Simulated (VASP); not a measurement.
# Phonon-limited transport: broadening far too wide

Each of these inputs has this fault, where another one for the same material works. The last column compares the two results.

| Material | What happens |
|---|---|
| CdTe, F-43m (no. 216) | electron mobility at 300 K 115.1 in place of 2751 cm^2/(V s); hole mobility at 300 K 18.31 in place of 79.09 cm^2/(V s) |
| MgO, Fm-3m (no. 225) | hole mobility at 300 K 2.39 in place of 8.93 cm^2/(V s); electron mobility at 300 K 67.27 in place of 82.42 cm^2/(V s) |
| Sn, Fd-3m (no. 227) | conductivity at 300 K 1.331e4 in place of 1.1e5 S/m |
| CdSe, P6_3mc (no. 186) | electron mobility at 300 K 154.8 in place of 1100 cm^2/(V s); hole mobility at 300 K 10.67 in place of 15.12 cm^2/(V s) |
| BP, F-43m (no. 216) | hole mobility at 300 K 93.02 in place of 1535 cm^2/(V s); electron mobility at 300 K 95.61 in place of 1296 cm^2/(V s) |

The input for CdTe that works:

INCAR.step1:
```
SYSTEM = CdTe
PREC = Accurate
ENCUT = 360
EDIFF = 1E-8
LREAL = .FALSE.
LASPH = .TRUE.
LWAVE = .FALSE.
LCHARG = .FALSE.
ALGO = Normal
NELM = 100
ISMEAR = 0
SIGMA = 0.01
EFERMI = MIDGAP
GGA = PE
IBRION = 2
ISIF = 3
NSW = 60
EDIFFG = -0.001
```

INCAR.step2, as INCAR.step1 but for:
```
- IBRION = 2
- ISIF = 3
- NSW = 60
- EDIFFG = -0.001
+ LEPSILON = .TRUE.
```

INCAR.step3:
```
SYSTEM = CdTe
PREC = Accurate
ENCUT = 360
EDIFF = 1E-7
LREAL = .FALSE.
LASPH = .TRUE.
LWAVE = .FALSE.
LCHARG = .FALSE.
ALGO = Normal
NELM = 100
ISMEAR = 0
SIGMA = 0.01
EFERMI = MIDGAP
GGA = PE
IBRION = 6
NFREE = 2
POTIM = 0.015
NSW = 1
ELPH_POT_GENERATE = .TRUE.
ELPH_POT_LATTICE = 0.0000000000 3.3057055660 3.3057055660 3.3057055660 0.0000000000 3.3057055660 3.3057055660 3.3057055660 0.0000000000
PHON_DIELECTRIC = 11.37686 0.00000 0.00000 0.00000 11.37686 0.00000 0.00000 0.00000 11.37686
PHON_BORN_CHARGES = -2.35835 0.00000 0.00000 0.00000 -2.35835 0.00000 0.00000 0.00000 -2.35835 2.35835 0.00000 0.00000 0.00000 2.35835 0.00000 0.00000 0.00000 2.35835
KPAR = 2
```

INCAR.step4:
```
SYSTEM = CdTe
PREC = Accurate
ENCUT = 360
EDIFF = 1E-8
LREAL = .FALSE.
LASPH = .TRUE.
LWAVE = .FALSE.
LCHARG = .FALSE.
ALGO = Normal
NELM = 100
ISMEAR = 0
SIGMA = 0.01
EFERMI = MIDGAP
GGA = PE
ELPH_MODE = TRANSPORT
ELPH_IGNORE_IMAG_PHONONS = .TRUE.
ELPH_SCATTERING_APPROX = SERTA
ELPH_ISMEAR = -24
KPAR = 8
ELPH_SELFEN_CARRIER_DEN = -1e17 1e17
ELPH_SELFEN_TEMPS = 200 300 400
TRANSPORT_NEDOS = 501
ELPH_FERMI_NEDOS = 2001
ELPH_NBANDS = 17
```

KPOINTS.step1:
```
k-points
0
Gamma
  8 8 8
```

KPOINTS.step2:
```
k-points
0
Gamma
  9 9 9
```

KPOINTS.step3:
```
Automatic mesh
0
Gamma
  2 2 2
  0 0 0
```

KPOINTS.step4:
```
k-points
0
Gamma
  5 5 5
```

KPOINTS_ELPH:
```
Automatic mesh
0
Gamma
  13 13 13
  0 0 0
```

POSCAR.step1:
```
CdTe
1.0
    0.0000000000      3.2050000000      3.2050000000
    3.2050000000      0.0000000000      3.2050000000
    3.2050000000      3.2050000000      0.0000000000
Te Cd
1 1
Direct
    0.7500000000      0.7500000000      0.7500000000
    0.0000000000      0.0000000000      0.0000000000
```

POSCAR.step2:
```
Te Cd
 1.0000000000000000
     0.0000000000000000    3.3057055660191024    3.3057055660191024
     3.3057055660191024   -0.0000000000000000    3.3057055660191024
     3.3057055660191024    3.3057055660191024    0.0000000000000000
 Te  Cd
   1   1
Direct
  0.7499999999999999  0.7499999999999999  0.7499999999999999
  0.0000000000000000  0.0000000000000000 -0.0000000000000000
```

POSCAR.step3:
```
Te Cd
 1.0000000000000000
     0.0000000000000000    6.6114111320382047    6.6114111320382047
     6.6114111320382047    0.0000000000000000    6.6114111320382047
     6.6114111320382047    6.6114111320382047    0.0000000000000000
 Te  Cd
   8   8
Direct
  0.3749999999999999  0.3749999999999999  0.3749999999999999
  0.3749999999999999  0.3749999999999999  0.8750000000000001
  0.3749999999999999  0.8750000000000001  0.3749999999999999
  0.3750000000000004  0.8750000000000002  0.8749999999999997
  0.8750000000000001  0.3749999999999999  0.3749999999999999
  0.8750000000000002  0.3750000000000004  0.8749999999999997
  0.8750000000000000  0.8750000000000000  0.3750000000000001
  0.8750000000000000  0.8750000000000000  0.8750000000000000
  0.0000000000000000  0.0000000000000000 -0.0000000000000000
  0.0000000000000000  0.0000000000000000  0.4999999999999999
  0.0000000000000000  0.4999999999999999 -0.0000000000000000
  0.0000000000000000  0.5000000000000001  0.5000000000000000
  0.4999999999999999  0.0000000000000000 -0.0000000000000000
  0.5000000000000001  0.0000000000000000  0.5000000000000000
  0.4999999999999999  0.4999999999999999 -0.0000000000000000
  0.4999999999999999  0.4999999999999999  0.4999999999999999
```

Commands (each step's output is kept before the next begins):
```
cat potpaw_PBE.64/Te/POTCAR potpaw_PBE.64/Cd/POTCAR > POTCAR
cp INCAR.step1 INCAR
cp KPOINTS.step1 KPOINTS
cp POSCAR.step1 POSCAR
mpirun -np 8 vasp_std > vasp.out
cp CONTCAR POSCAR
cp INCAR.step2 INCAR
cp KPOINTS.step2 KPOINTS
cp POSCAR.step2 POSCAR
mpirun -np 8 vasp_std > vasp.out
cp INCAR.step3 INCAR
cp KPOINTS.step3 KPOINTS
cp POSCAR.step3 POSCAR
mpirun -np 8 vasp_std > vasp.out
cp CONTCAR_ELPH POSCAR
cp INCAR.step4 INCAR
cp KPOINTS.step4 KPOINTS
mpirun -np 8 vasp_std > vasp.out
```

Changes against the working input:
```
(step 4)
+ ELPH_SELFEN_DELTA = 0.5
+ ELPH_SELFEN_IMAG_SKIP = False
```

The working inputs serve as the yardstick here. Their own meshes and cutoffs needn't be converged.

Time and hardware: 15 timed runs behind this (inputs of 2 to 4 atoms) took 5.2 min to 10 h of wall time each (median 21 min), on 8 MPI ranks of various Intel Xeon processors. The hosts were shared, so the times are rough.
